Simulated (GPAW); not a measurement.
The system is KBr.

```xyz
2
Lattice="0.0000 3.3000 3.3000 3.3000 0.0000 3.3000 3.3000 3.3000 0.0000" Properties=species:S:1:pos:R:3 pbc="T T T"
Br    3.3000    3.3000    3.3000
K     0.0000    0.0000    0.0000
```

* Program: GPAW 26.7.0
* Task: relaxation of cell and atoms
* Functional: revPBE
* Potentials or basis: the program's PAW data sets (release 1.2.1) made for this functional
* Cutoff: 600 eV
* Basis: pw
* k mesh: 7 × 7 × 7
* Occupations: fermi-dirac, width 0.05 eV
* Spin: no spin polarisation

At the start: pressure 1.8 GPa; volume 35.94 Å³/atom.

Problem. Where does the relaxation end?

Solution. Over 3 steps the energy falls by 24.9 meV/atom and the volume is 40.15 Å³/atom (+11.7 %); space group Fm-3m (No. 225, to 0.05 Å).

The path:
| step | energy change (eV) | largest force (eV/Å) | pressure (GPa) | volume (Å³) |
| --- | --- | --- | --- | --- |
| 1 | 0.0000 | 0.0000 | 1.84 | 71.87 |
| 2 | -0.0071 | 0.0000 | 1.68 | 72.51 |
| 3 | -0.0498 | 0.0000 | 0.20 | 80.30 |

Final structure:
```cif
data_structure
_symmetry_space_group_name_H-M 'P 1'
_symmetry_Int_Tables_number 1
_cell_length_a 4.8425
_cell_length_b 4.8425
_cell_length_c 4.8425
_cell_angle_alpha 60.000
_cell_angle_beta 60.000
_cell_angle_gamma 60.000
_cell_volume 80.30
loop_
_atom_site_label
_atom_site_type_symbol
_atom_site_fract_x
_atom_site_fract_y
_atom_site_fract_z
_atom_site_occupancy
Br1 Br 0.50000 0.50000 0.50000 1
K1 K 0.00000 0.00000 0.00000 1
```

Caveat: the real-space grid changes only in steps as the cell moves; the volume moved by +12 % from the deposited cell, more than functionals usually miss.

The revPBE cell relaxation behind this (2 atoms in its input) took 39 s (wall time) on one thread of Arm Neoverse V2. The host was shared with other jobs, which can slow a run.
